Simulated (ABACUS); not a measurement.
Input of an ABACUS 3.10.1 run:

INPUT

```
INPUT_PARAMETERS
suffix              ZrO2
calculation         cell-relax
basis_type          pw
pseudo_dir          ./
symmetry            1
dft_functional      pbe
ecutwfc             84
pseudo_rcut         7
nspin               1
nbands              16
ks_solver           dav
smearing_method     fd
smearing_sigma      0.00367493
scf_thr             1e-08
scf_nmax            100
mixing_type         broyden
mixing_beta         0.7
cal_force           1
cal_stress          1
relax_nmax          60
force_thr_ev        0.005
relax_method        cg
out_stru            1
stress_thr          1
press1              300
press2              300
press3              300
kpar                4
```

File STRU:

```
ATOMIC_SPECIES
Zr 91.2240 Zr.upf
O 15.9990 O.upf

LATTICE_CONSTANT
1.8897261246

LATTICE_VECTORS
0.0000000000 2.5450727058 2.5450727058
2.5450727058 0.0000000000 2.5450727058
2.5450727058 2.5450727058 0.0000000000

ATOMIC_POSITIONS
Cartesian

Zr
0.0
1
0.0000000000 0.0000000000 0.0000000000 1 1 1

O
0.0
2
3.8176090587 3.8176090587 3.8176090587 1 1 1
1.2725363529 1.2725363529 1.2725363529 1 1 1
```

File KPT:

```
K_POINTS
0
Gamma
6 6 6 0 0 0
```

Potentials or basis: PseudoDojo NC SR 0.4.1 PBE standard, plane waves.

Command:

```sh
$ OMP_NUM_THREADS=1 mpirun -np 4 abacus > log
```

Question: Estimate the relaxed cell.

Answer: a = 3.494 Å, b = 3.494 Å, c = 3.494 Å, α = 60.00°, β = 60.00°, γ = 60.00°.

Question: Predict the band gap on the k mesh.

Answer: 3.61 eV, indirect (least direct gap 4.13 eV).

Step by step:
| step | energy change (eV) | largest force (eV/Å) | pressure (GPa) | volume (Å³) |
| --- | --- | --- | --- | --- |
| 1 | 0.0000 | 0.0000 | 3.24 | 32.97 |
| 2 | 2.8092 | 0.0000 | 134.01 | 24.70 |
| 3 | 0.1836 | 0.0000 | 23.93 | 30.70 |
| 4 | 0.2549 | 0.0000 | 28.80 | 30.27 |
| 5 | 1.1248 | 0.0000 | 71.28 | 27.39 |
| 6 | -0.0038 | 0.0000 | 1.22 | 33.24 |
| 7 | 0.0249 | 0.0000 | 8.66 | 32.29 |
| 8 | 0.0249 | 0.0000 | 8.67 | 32.29 |
| 9 | 0.0249 | 0.0000 | 8.65 | 32.29 |
| 10 | 0.6574 | 0.0000 | 50.62 | 28.63 |
| 11 | 0.2528 | 0.0000 | 28.65 | 30.28 |
| 12 | 0.2727 | 0.0000 | 29.94 | 30.17 |

A k mesh can miss the band edges. PBE gaps usually lie below the measured ones, often by a third to a half.

Timing: the PBE cell relaxation behind this (3 atoms in its input) needed 26 s of wall time on 4 MPI ranks of Intel Xeon 6975P-C (Granite Rapids). The host was shared, so the time is rough.
